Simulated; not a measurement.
A 6-atom cell of PbI2 started from a crystallographic database, relaxed with r2SCAN+rVV10 in a PAW code. The symmetry is P6_3mc (No. 186, hexagonal); a = 4.561 Å, c = 14.130 Å in the conventional setting, 42.43 Å³ an atom. Pb is surrounded by 6 I at 3.24 Å; I is surrounded by 3 Pb at 3.24 Å.

The axes x, y and z are those of this cell:
```yaml
crystal:
  lattice:
    - [4.56145, 0.00000, 0.00000]
    - [-2.28072, 3.95033, 0.00000]
    - [0.00000, 0.00000, 14.12968]
  atoms:
    - { symbol: Pb, position: [0.33333, 0.66667, 0.00002] }
    - { symbol: Pb, position: [0.66667, 0.33333, 0.50002] }
    - { symbol: I, position: [0.33333, 0.66667, 0.36686] }
    - { symbol: I, position: [0.66667, 0.33333, 0.86686] }
    - { symbol: I, position: [0.00000, 0.00000, 0.63312] }
    - { symbol: I, position: [0.00000, 0.00000, 0.13312] }
```

Unstrained: PBE gives a direct gap of 2.237 eV at Γ. With r2SCAN the gap is 2.636 eV and direct, at Γ. The HSE06 gap is direct at Γ: 2.941 eV. Meshes: PBE 6×6×2, r2SCAN 6×6×2, HSE06 6×6×2. Strains are changes of length per length. After each strain the atoms were relaxed again with r2SCAN+rVV10 in this cell and within any symmetry left, so distortions that break it or need a larger cell weren't tested; points keep the names that they have in the unstrained zone. Spin-unpolarised throughout; all numbers are computed.

Problem. Apply uniaxial -5.91 % along z, other directions held. How far does the gap move, against the unstrained cell?

Solution. PBE: the gap goes from 2.237 to 2.049 eV (-0.188 eV). r2SCAN: the gap goes from 2.636 to 2.437 eV (-0.199 eV). HSE06: the gap goes from 2.941 to 2.739 eV (-0.202 eV).

Problem. Estimate what uniaxial -4.95 % along y, other directions held does to the gap.

Solution. PBE: the gap goes from 2.237 to 2.176 eV (-0.061 eV). r2SCAN: the gap goes from 2.636 to 2.579 eV (-0.057 eV).

Problem. Apply isotropic -5.21 % on every length. How far does the gap move, against the unstrained cell?

Solution. PBE: the gap goes from 2.237 to 1.918 eV (-0.320 eV). r2SCAN: the gap goes from 2.636 to 2.327 eV (-0.310 eV). HSE06: the gap goes from 2.941 to 2.552 eV (-0.390 eV).

Spin-orbit coupling is left out; in compounds of Pb, Bi, Tl or Hg it can lower a gap by up to about 1 eV, split its edges or invert the bands.

The meshes of the hybrids are coarse, so their gaps aren't converged to the digits shown.

Wall times with 6 atoms in the input: PBE single point (4 runs), 4 to 7.1 s each; r2SCAN single point (4 runs), 7 to 13 s each; HSE06 single point (3 runs), 3 to 4.2 min each. They ran on 4 threads of Intel Xeon Platinum 8488C (Sapphire Rapids). Launch command: `dft run input.yaml --threads 4 --pin off --max-ram 4608MiB --backend cpu --events-out ev --progress --plain --runs-dir out`. Each time covers all that its run computed. The hosts were shared, so the times are rough. The program was a development build.
